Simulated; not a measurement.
Pressure against volume: LaI₂

```yaml
crystal:
  lattice:
    - [-1.96100, 1.96100, 6.98500]
    - [1.96100, -1.96100, 6.98500]
    - [1.96100, 1.96100, -6.98500]
  atoms:
    - { symbol: La, position: [0.00000, 0.00000, 0.00000] }
    - { symbol: I, position: [0.36500, 0.36500, 0.00000] }
    - { symbol: I, position: [0.63500, 0.63500, 0.00000] }
```

The conventional cell has a = 3.922 Å, b = 3.922 Å, c = 13.970 Å, α = 90.00°, β = 90.00°, γ = 90.00°. La (atom 1) has 8 I at 3.35 Å as nearest neighbours. I (atom 2) is surrounded by 4 La at 3.35 Å and 1 I at 3.77 Å.

The cell is COD entry 1529708, as deposited and not checked against the literature; nothing was relaxed.

No spin–orbit coupling, which matters for the heavy atoms here.

Methods: DFT, PBEsol, all-electron LAPW, scalar-relativistic; DFT, PBEsol, PAW with the program's default frozen-core files, scalar-relativistic.

For LAPW: a Γ-centred 9×9×9 k mesh, Fermi–Dirac smearing of 0.02 eV, basis error target 1 meV/atom, no spin polarisation. PAW takes a cutoff of 420 eV at this cell (files made with PBE, cores remade for this functional). The runs share mesh, smearing and spin set-up. Plane-wave (PAW) pressures include the program's estimate of the Pulay term.

The cell above is scaled evenly, with fractional coordinates and shape held.

| V/V(cell) | V (Å³/atom) | P, LAPW (GPa) | P, PAW (GPa) | free energy over the lowest listed, PAW (meV/atom) |
| --- | --- | --- | --- | --- |
| 0.9400 | 33.666 | ? | ? | ? |
| 0.9600 | 34.382 | 0.44 | 0.42 | 0.0 |
| 0.9800 | 35.098 | -0.43 | -0.45 | 0.1 |
| 0.9900 | 35.456 | -0.83 | -0.85 | 1.6 |
| 1.0000 | 35.815 | -1.21 | -1.23 | 3.9 |
| 1.0100 | 36.173 | -1.57 | -1.58 | 7.0 |
| 1.0200 | 36.531 | -1.90 | -1.92 | 11.0 |
| 1.0400 | 37.247 | -2.52 | -2.53 | 20.9 |
| 1.0600 | 37.963 | -3.06 | -3.07 | 33.5 |

(1) Fill in the row V/V(cell) = 0.9400.

(2) What do Birch–Murnaghan fits to the pressures give?

Answers

(1) P, LAPW (GPa) = 1.43, P, PAW (GPa) = 1.40, free energy over the lowest listed, PAW (meV/atom) = 4.0.

(2) LAPW: V0 = 34.73 Å³/atom, B0 = 42 GPa, B0′ = 4.7; PAW: V0 = 34.72 Å³/atom, B0 = 42 GPa, B0′ = 4.7.

Cost: 18 timed runs behind this (inputs of 3 atoms) took 8.7 to 69 s of wall time each (median 23 s), on one thread of various Arm Neoverse and Intel Xeon processors. Launch command: `dft run input.yaml --threads 1 --pin off --max-ram 4096MiB --backend cpu --events-out ev --progress --plain --runs-dir out`. The hosts were shared, and the program was a development build.
